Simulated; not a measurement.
# NiPt (P4/mmm): further runs, part 2 of 2

Earlier steps stand in the parts before.

### 4 Phonons, PBEsol, collinear spin, ferromagnetic start

The input, input.yaml:

```yaml
crystal:
  lattice:
    - [2.7099397941, 0.0, 0.0]
    - [0.0, 2.7099397941, 0.0]
    - [0.0, 0.0, 3.57832]
  atoms:
    - { symbol: Pt, position: [0.0, 0.0, 0.0] }
    - { symbol: Ni, position: [0.5, 0.5, 0.5], spin: 1.0 }
hamiltonian:
  xc: pbesol
  pseudopotentials: { kind: paw }
magnetization:
  spin_polarized: true
kpoints:
  mp_grid: { grid: [7, 7, 6] }
scf:
  occupations: { method: fermi_dirac, width: 0.05 }
phonons:
  method: dfpt
```

Potentials or basis: built-in PAW.

Run with:

```sh
dft run input.yaml --threads 2 --pin off --max-ram 5632MiB --backend cpu --events-out ev --progress --plain --runs-dir out
```

Log:

```text
Warning: RAYON_NUM_THREADS=2 ignored (pool sized by the plan → 2); use --threads N
zone centre: on kpoints.mp_grid the ground state, and the responses unless they are solved on pairs of k-points, stand on 64 of the mesh's 294 k-points, reduced under 8 symmetry operations, with k and −k counted as one. Each operation leaves every solved displacement unchanged or reverses it
Engine: dft, x86_64-unknown-linux-gnu
Pseudopotentials: kind: paw
Pseudopotential: Pt, paw, valence charge 18, recommended cutoff 420 eV (normal), Pt.paw
Pseudopotential: Ni, paw, valence charge 18, recommended cutoff 420 eV (normal), Ni.paw
Functional definition: PBEsol
  exchange = pbesol_x
  correlation = pbesol_c
Crystal: 2 atoms, lattice volume = 26.278 Å³
Basis set: ecut = 420 eV, 519 PW (Γ), exchange–correlation on 40×40×48 points (8 copies of the dense FFT grid, shifted against one another)
Bands: 23, of which v1, the nominal top of the filled ones, is band 18 counted from 1 (17 counted from 0)
Symmetry: 16 space group operations
Space group: P4/mmm (ITA 123), of the structure as read, at distance tolerance 3.0e-5 Å
Magnetic group: BNS 123.339 (UNI 999), of the structure as read, at distance tolerance 3.0e-5 Å
k-points: 40 of 294
Non-local potential: Pt, projectors of the file, l = 0: 3, l = 1: 2, l = 2: 2, l = 3: 1
Non-local potential: Ni, projectors of the file, l = 0: 3, l = 1: 2, l = 2: 3, l = 3: 1
PAW form: soft (Blöchl's): semilocal exchange-correlation on the pseudo side does not see the compensation charge
PAW frozen core: Pt, regenerated for the run's functional, and the local potential with it (the file was generated under x = pbe(κ = 0.804, μ = 0.2195149727645171), c = pbe(β = 0.06672455060314922))
PAW frozen core: Ni, regenerated for the run's functional, and the local potential with it (the file was generated under x = pbe(κ = 0.804, μ = 0.2195149727645171), c = pbe(β = 0.06672455060314922))
PAW one-centre angular grid: Pt, 590 points (default); XC on 64 Gauss nodes
PAW one-centre angular grid: Ni, 590 points (default); XC on 64 Gauss nodes
Initial density: superposition of atomic densities (chi_scale 0.1, normalization cell)
Starting moments: Σ|m| = 1 μB on 1 of 2 sites
Initial wavefunctions: pseudopotential atomic-orbital guess
Functional: x = pbesol(κ = 0.804, μ = 0.12345679012345678), c = pbesol(β = 0.046)
[... 19 lines left out ...]
SCF iter  11: F=-18188.951697 eV  HF=-18188.951697 eV  |F-HF|=7.28e-12  |Δ(HF+E_count)|=    0.00e0  Δρ=3.36e-8 (↑1.14e-8 ↓3.36e-8)  dr2=5.91e-13  dr2_m=3.18e-14  M=1.049 μB ∫|m|=1.121 μB  ethr=1.00e-12  ⟨swp⟩=3.0  Hψ=11051  notcnv=0
SCF 2 converged in 11 iterations: F = -18188.951697 eV  dr2 = 5.91e-13
DFPT response loops at Γ: preconditioner auto → Kerker (q_TF=auto, 2.875 Å⁻¹) (partly filled bands, converged f_vac=0.000); β = 1.00, the filter's whole step (`scf.mixing.beta` (0.30) is not read by the response loops under this deck's `scf.mixing.preconditioner`; to damp them name `kerker` or `kerker_dos`, under which they read `scf.mixing.beta`, and type it under 1.00, their step now; both keys bind the ground state too); Broyden in place of MSR1
SCF converged after 11 iterations
Magnetization: 1.0490 μB (18.5245 up, 17.4755 down)
Absolute magnetization: 1.1219 μB (∫|ρ↑−ρ↓|, with the PAW one-centre terms)
Spin contamination: 0.0098 ħ² per cell (⟨S²⟩ above its minimum at these occupations)
Per-site moments (μB) at R_I (Å): [(0.334969856868565, 1.081425245951643), (0.7423639283894369, 1.081425245951643)]
Free energy (F): -18188.951697 eV
Harris-Foulkes:  -18188.951697 eV  (|F-HF|=7.28e-12)
Internal energy: -18188.928144 eV  (E = F + TS)
E sigma→0 (E₀):  -18188.939921 eV
Entropy (-TS):   -0.023553 eV (-11.776 meV/atom)
Fermi energy:    20.747633 eV
--- Per-component energies (eV) ---
  E_band       = -412.142365
  E_kinetic    = 919.722894
  E_local      = -5021.282311  (includes V_loc(G=0)·N_el)
  E_nonlocal   = 841.499733
  E_hartree    = 2038.392442
  E_xc         = -344.594524
  E_vxc        = -411.437030  (∫ρ·V_xc dr)
  E_paw        = -10912.828538  (= ΣΔE_a)
  E_vpaw       = -817.431257  (= ΣTr[D̂ρ^β])
  E_aug_tail   = 0.000696  (compensation charges beyond the density's cutoff)
  E_ewald      = -5710.322807
  E_core_change = 0.484270  (= ΣΔE_core)
  E_smearing   = -0.023553  (= −TS)
  E_closure    = 0.000000  (closes the sum)
  Σ components = -18188.951697   (vs F -18188.951697, Δ=0.00e0)
--- Band table (eV; the first three rows and the last of 128) ---
  k-point 0 ↑: bands = ["-82.4917", "-77.9530", "-43.0652", "-42.9862", "-42.9862", "-32.0846", "-32.0257", "-32.0257", "10.9171", "14.5384", "14.6147", "17.5904", "17.5904", "18.4748", "19.0197", "19.6162", "20.4769", "20.6177", "20.6177", "23.6436", "31.4717", "32.3135", "32.3135"]
  k-point 1 ↑: bands = ["-82.4917", "-77.9530", "-43.0652", "-42.9861", "-42.9861", "-32.0884", "-32.0258", "-32.0258", "11.2836", "14.6315", "14.7560", "17.7168", "17.7168", "18.3288", "19.0993", "19.4765", "20.2885", "20.2885", "20.3849", "22.0696", "33.0816", "33.0816", "33.4775"]
  k-point 2 ↑: bands = ["-82.4916", "-77.9530", "-43.0651", "-42.9860", "-42.9860", "-32.0959", "-32.0259", "-32.0259", "12.2274", "14.8414", "15.0346", "18.0145", "18.0927", "18.0927", "19.1150", "19.3069", "19.5457", "19.5457", "19.6550", "20.1526", "35.0785", "35.0785", "36.4653"]
  k-point 63 ↓: bands = ["-81.5804", "-77.7260", "-42.1604", "-42.1519", "-42.1517", "-32.0717", "-32.0712", "-31.7841", "14.8879", "15.8274", "16.0035", "18.0928", "18.3235", "18.4278", "19.5054", "19.8804", "20.6516", "21.2362", "26.0554", "27.0537", "28.6712", "28.7588", "30.0787"]
--- Phonons (Γ-DFPT): 4 representative perturbations + reference, on 64 of 294 k-points (Σ response iterations 12) ---
  k mesh reduced under 8 symmetry operations, with k and −k counted as one. Each operation leaves every solved displacement unchanged or reverses it
  ASR residual: 1.522e-3 → 0.000e0 eV/Å²; symmetrization residual: 2.690e-6 eV/Å²
  ASR residual per site (eV/Å²): 7.22e-4 1.52e-3
  Γ frequencies (cm⁻¹): 0.00 0.00 0.00 172.93 172.93 239.47
  non-analytic LO–TO correction: not included (Born effective charges unavailable; polar crystals: no LO–TO splitting at Γ)
```

It took 42 s on 2 threads of Intel Xeon at 2.50GHz (Skylake/Cascade Lake), shared host; peak memory 0.56 GiB.

What came out:

- Free energy: -18188.9517 eV
- Band gap on the k mesh: none (metal or under the smearing width)
- Net moment: 1.05 μB per cell
- Absolute moment: 1.12 μB per cell
- Site moments: Pt +0.33; Ni +0.74 μB
- Highest phonon frequency at Γ: 239 cm⁻¹

Phonon frequencies in cm⁻¹ (negative: imaginary):
```tsv
q point	frequencies
(0.000, 0.000, 0.000)	0 0 0 173 173 239
```

Caveat: the PAW data sets come from PBE, with cores solved anew for the run's functional, which leaves a small shift of forces and pressure. Spin-orbit coupling is left out, which matters for the levels of Pt.

### 5 Summary

```tsv
task	level	spin	cutoff (eV)	points for each segment of the path	atoms under strain	gap on the mesh (eV)	pressure (GPa)	moment (μB)
band structure	r2SCAN	non-collinear, ferromagnetic start, SOC	500	14	-	none	-1.1	1.29
elastic constants	PBE	collinear, ferromagnetic start	420	-	clamped	none	4.6	1.04
phonons	PBEsol	collinear, ferromagnetic start	420	-	-	none	-	1.05
```

Alike in all rows: potentials or basis built-in PAW; cell as given; k mesh 7 × 7 × 6; smearing fermi-dirac 0.05 eV.

Caveats: the PAW data sets come from PBE, with cores solved anew for the run's functional, which leaves a small shift of forces and pressure (some runs); the magnetic or orbital state may not be the lowest (some runs); the cell is more than 3 GPa from zero pressure, which shifts response properties (some runs); elastic constants of metals need much finer meshes, so these are rough (some runs).

Total energies depend on the potentials used, so only differences within one code and one set of settings carry meaning.
